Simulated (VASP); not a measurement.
Set up this calculation in VASP 6.6.1, as the native input.

```yaml
Task: relaxation of cell and atoms
Functional: vdW-DF
Potentials_or_basis: VASP PAW PBE potentials, release 64 (Lu, As)
Cutoff: 600 eV
k_mesh: 8 × 8 × 8
Occupations: fermi-dirac, width 0.05 eV
Spin: no spin polarisation
Further_INCAR_settings: ALGO = Fast; EDIFF = 1e-06; IBRION = 2; EDIFFG = -0.01; NSW = 40; ISIF = 3
```

The structure of LuAs lies in POSCAR:

```
LuAs
1.0
    0.0000000000      2.8381907470      2.8381907470
    2.8381907470      0.0000000000      2.8381907470
    2.8381907470      2.8381907470      0.0000000000
Lu As
1 1
Direct
    0.5000000000      0.5000000000      0.5000000000
    0.0000000000      0.0000000000      0.0000000000
```

The cell is a database's computed one.

One way to write it, as run:

INCAR

```
SYSTEM = LuAs
AGGAC = 0.0 ; ALGO = Fast
EDIFF = 1E-6 ; EDIFFG = -0.01
ENCUT = 600 ; GGA = RE
IBRION = 2 ; ISIF = 3
ISMEAR = -1 ; LASPH = .True.
LCHARG = .False. ; LREAL = .False.
LUSE_VDW = .True. ; LWAVE = .False.
NELM = 60 ; NSW = 40
PREC = Accurate ; SIGMA = 0.05
```

KPOINTS

```
k-points
0
Gamma
  8 8 8
  0 0 0
```

Potentials or basis: VASP PAW PBE potentials, release 64 (Lu, As).

Launch:

```bash
$ cat potpaw_PBE.64/Lu/POTCAR potpaw_PBE.64/As/POTCAR > POTCAR
$ mpirun -np 1 vasp_std > vasp.out
```

Results of the run:

The relaxed volume is 24.19 Å³/atom, the relaxed cell is a = 4.090 Å, b = 4.090 Å, c = 4.090 Å, α = 60.00°, β = 60.00°, γ = 60.00° and the space group after relaxing (to 0.05 Å) is Fm-3m (No. 225). The energy gained by relaxing is 17.9 meV/atom and the ionic steps are 6. The pressure after relaxing is -0.1 GPa and the band gap on the k mesh is none (metal or under the smearing width).

Caveat: the PAW data sets were made with another functional, which shifts forces and pressure a little.

Run time: 7.7 min on 1 thread of AMD EPYC 9R45 (Zen 5) (shared host), peak memory 0.39 GiB.
